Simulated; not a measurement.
## One relaxed cell of RbAlF4 at several levels

A database entry relaxed whole under r2SCAN at zero pressure (P4/mbm, No. 127):

```
Rb Al F
1.0
     5.11217    0.00000    0.00000
     0.00000    5.11217    0.00000
     0.00000    0.00000    6.28859
Rb Al F
2 2 8
Direct
  0.00000 0.50000 0.50000
  0.50000 0.00000 0.50000
  0.00000 0.00000 0.00000
  0.50000 0.50000 0.00000
  0.29459 0.20541 0.00000
  0.79459 0.29459 0.00000
  0.70541 0.79459 0.00000
  0.20541 0.70541 0.00000
  0.00000 0.00000 0.28037
  0.50000 0.50000 0.71963
  0.00000 0.00000 0.71963
  0.50000 0.50000 0.28037
```

Its volume is 13.70 Å³ an atom, -1.0 % against the entry's 13.84, a cell as deposited in COD (1982).

Single points on this cell with plane-wave PAW DFT (r2SCAN 500 eV, hybrids 420 eV; fermi-dirac occupations of width 0.020 eV; no moments): r2SCAN on a 6×6×6 Γ-centred mesh; HSE06 on a 4×4×4 Γ-centred mesh; PBE0 on a 4×4×4 Γ-centred mesh.

Problem. What does each level give for gap and charges?

Solution. The runs give:

```json
{"level": "r2SCAN", "gap (eV), or kind": "8.19", "pressure (GPa)": "0.0", "Bader charge of Rb (e)": "+0.92", "Bader charge of Al (e)": "+2.65", "Bader charge of F (e)": "-0.89"}
{"level": "HSE06", "gap (eV), or kind": "9.52", "pressure (GPa)": "1.0", "Bader charge of Rb (e)": "+0.93", "Bader charge of Al (e)": "+2.64", "Bader charge of F (e)": "-0.89"}
{"level": "PBE0", "gap (eV), or kind": "10.29", "pressure (GPa)": "0.9", "Bader charge of Rb (e)": "+0.93", "Bader charge of Al (e)": "+2.64", "Bader charge of F (e)": "-0.89"}
```

Under r2SCAN the gap is 8.19 eV, over mesh and band path. HSE06 moves it by +1.33 eV and PBE0 by +2.10 eV; PBE0 keeps its exact exchange at long range, which widens the gap over HSE06's by 0.77 eV on their common mesh.

Caveats: the relaxation kept the start's symmetry; HSE06 is read on its mesh and at the zone's corners, PBE0 on its mesh alone; hybrid pressures are good to a few tenths of a GPa; pressure is positive in compression.

Run times: 4 timed runs behind this (inputs of 12 atoms) took 54 s to 4.2 min of wall time each, on 4 threads of Intel Xeon Platinum 8259CL (Skylake/Cascade Lake). Launch command: `dft run input.yaml --threads 4 --pin off --max-ram 10240MiB --backend cpu --events-out ev --progress --plain --runs-dir out`. The hosts were shared, so the times are rough. The program was a development build.
